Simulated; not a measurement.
MnPt:

```
Pt Mn
1.0
     2.83000    0.00000    0.00000
     0.00000    2.83000    0.00000
     0.00000    0.00000    3.66000
Pt Mn
1 1
Direct
  0.50000 0.50000 0.50000
  0.00000 0.00000 0.00000
```

- Program: an electronic-structure code
- Task: relaxation of cell and atoms
- Functional: HF
- Potentials or basis: built-in PAW
- Cutoff: 420 eV (not typed: the program's choice for these potentials)
- k mesh: 5 × 5 × 4
- Occupations: fermi-dirac, width 0.05 eV
- Spin: collinear spin, ferromagnetic start
- Starting moments: [0.0, 4.0] μB

At the start: volume 14.66 Å³/atom.

Q: Where does the relaxation end?

A: It ends after 8 steps and the volume is 17.62 Å³/atom (+20.2 %); space group P4/mmm (No. 123, to 0.05 Å); moment 4.82 μB per cell.

Step by step:
```
step  energy change (eV)  largest force (eV/Å)  volume (Å³)
   1              0.0000                0.0000        29.31
   2             -0.7103                0.0000        32.61
   3             -0.8539                0.0000        34.54
   4             -0.8568                0.0000        35.14
   5             -0.8563                0.0000        35.29
   6             -0.8854                0.0000        35.29
   7             -0.8858                0.0000        35.23
   8             -0.8853                0.0000        35.23
```

Final structure:
```
Pt Mn
1.0
     3.13483    0.00000    0.00000
     0.00000    3.13483    0.00000
     0.00000    0.00000    3.58502
Pt Mn
1 1
Direct
  0.50000 0.50000 0.50000
  0.00000 0.00000 0.00000
```

Caveat: the k mesh is coarse (spacing up to 0.44 Å⁻¹), so the values aren't converged, least of all with exact exchange; the magnetic or orbital state may not be the lowest; the volume moved by over 15 %; the plane-wave basis is chosen anew once the cell has moved, so the energies of steps on either side of that aren't comparable; the pressure holds a Pulay correction of +0.9 GPa for the finite cutoff; the volume moved by +20 % from the deposited cell, more than functionals usually miss; the PAW data sets come from PBE, with cores solved anew for the run's functional, which leaves a small shift of forces and pressure.

The HF cell relaxation behind this (2 atoms in its input) took 1.8 min of wall time on one NVIDIA H100 GPU, with 2 threads of AMD EPYC 7R13 (Zen 3). The host was shared, so the time is rough. The program was a development build.
